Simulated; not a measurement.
# SnSeS: an axial (c/a) deformation path

One table from this session's results is given with a row withheld; the runs are named, their logs left out.

Program: an electronic-structure code. Level of theory: DFT PBEsol, scalar-relativistic, plane waves, PAW. These are calculated values, not measurements.

**The system as given**

Symmetry: P3m1, No. 156, trigonal system. The conventional cell has a = 3.760 Å, b = 3.760 Å, c = 6.364 Å, α = 90.00°, β = 90.00°, γ = 120.00°. Around Sn (site symmetry 3m) lie 3 S at 2.61 Å and 3 Se at 2.69 Å. Se (site symmetry 3m) is surrounded by 3 Sn at 2.69 Å. S (site symmetry 3m) has 3 Sn at 2.61 Å as nearest neighbours.

Structure file:

```xyz
3
Lattice="3.7602 0.0000 0.0000 -1.8801 3.2564 0.0000 0.0000 0.0000 6.3640" Properties=species:S:1:pos:R:3 pbc="T T T"
Sn    0.0000    2.1710    0.0487
Se    0.0000    0.0000    4.8221
S     1.8801    1.0855    1.4933
```

It goes back to an entry of the Materials Project, which need not be the stable form.

No relaxation comes first: the listed cell is the starting point.

The first run:

input.yaml

```yaml
crystal:
  lattice:
    - [3.76020271, 0.0, 0.0]
    - [-1.880101355, 3.2564310702, 0.0]
    - [0.0, 0.0, 6.36402501]
  atoms:
    - { symbol: Sn, position: [0.3333333333, 0.6666666667, 0.00764606] }
    - { symbol: Se, position: [0.0, 0.0, 0.7577104] }
    - { symbol: S, position: [0.6666666667, 0.3333333333, 0.23464454] }
basis:
  ecutwfc: 420
kpoints:
  mp_grid: { grid: [9, 9, 6] }
hamiltonian:
  xc: pbesol
scf:
  occupations: { method: gaussian, width: 0.05 }
output:
  forces: true
  stress: true
  eigenvalues: true
```

Among the steps run: The reference: the undisturbed cell on the scan's mesh; Point ρ = 0.850; At ρ = 1.200; Point ρ = 0.920; ρ = 1.100; At ρ = 0.960.

One of the session's tables, all rows but one given; the rest of the session is left out.

Collected from the runs (energy zero: the undisturbed cell):

| ρ | ΔE (meV/atom) | pressure (GPa) | gap on the mesh (eV) |
| --- | --- | --- | --- |
| 0.850 | 81.4 | -1.7 | 0.21 |
| 0.920 | ? | ? | ? |
| 0.960 | 9.0 | -0.9 | 0.99 |
| 1.000 | 0.0 | -0.7 | 0.91 |
| 1.100 | 24.8 | -0.3 | 0.42 |
| 1.200 | 117.7 | 0.2 | 0.00 |

Estimate the missing values for ρ = 0.920.

Worked estimate for «ΔE (meV/atom)». A straight line through the neighbours (0.850, 81.4) and (0.960, 9.0) gives 81.4 + (9.0 − 81.4) × (0.920 − 0.850) / (0.960 − 0.850) = 35.3; a parabola fitted to 3 rows on both sides gives 27.2.

The run gave: ΔE (meV/atom): 27.9; pressure (GPa): -1.1; gap on the mesh (eV): 0.73. In «ΔE (meV/atom)» the line misses by +7.4 and the parabola by -0.7.

Where the gap reads zero, the mesh chosen for the insulator is on the coarse side.

To keep in mind: Layers here are held mostly by dispersion, which this level lacks, so their spacing and the stiffness across them are unreliable there.

Cost: 6 of the runs behind this (PBEsol single point; inputs of 3 atoms) took 9.7 to 12 s of wall time each (median 12 s), on one thread (processor not recorded). The program was a development build.
